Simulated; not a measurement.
## GePd₂ (P-3m1)

Level of theory: DFT PBE, scalar-relativistic, plane waves, PAW.

Cutoff 420 eV; k points 12×12×14 on the computed 3-atom cell (Γ-centred); Gaussian smearing, width 0.10 eV; no spin polarisation.

The structure is relaxed at this level of theory with its symmetry kept, and needn't be the ground state of this composition.

Space group P-3m1 (No. 164), trigonal, a = 4.170 Å, c = 3.127 Å. Around Ge lie 6 Pd at 2.54 Å; Pd is surrounded by 3 Ge at 2.54 Å, 6 Pd at 2.85–2.89 Å and 2 Pd at 3.13 Å.

| Property | Result |
| --- | --- |
| Volume per atom | 15.70 Å³ |
| Formation energy from the elements' standard states (uncorrected) | -0.446 eV/atom |
| Kohn–Sham band gap | none (metal) |
| Density of states at the Fermi level | 0.8 states/eV per cell |
| Orbital (Löwdin) character within 0.5 eV of the Fermi level | Pd 4d 51 %, Ge 4p 35 %, unprojected 6 % |
| Bader charge by site (e) | Ge (1 in the cell) 0.46, Pd (2 in the cell) -0.23 |

Another cell of GePd2 relaxed alike, in P-62m, lies 88 meV/atom lower, so this cell isn't the stable form at this level.

The cell was found from a structure generator's guess, not taken from experiment. Löwdin shares on free-atom orbitals overweight diffuse shells.

Wall time of the runs, where recorded: PBE single point (3 atoms), 69 s; PBE cell relaxation (2 runs, 3 to 9 atoms), 83 s to 5.1 min each. They ran on one thread of Arm Neoverse V2. The times give a sense of scale, and aren't a controlled comparison. The hosts were shared, so the times are rough. The program was a development build.
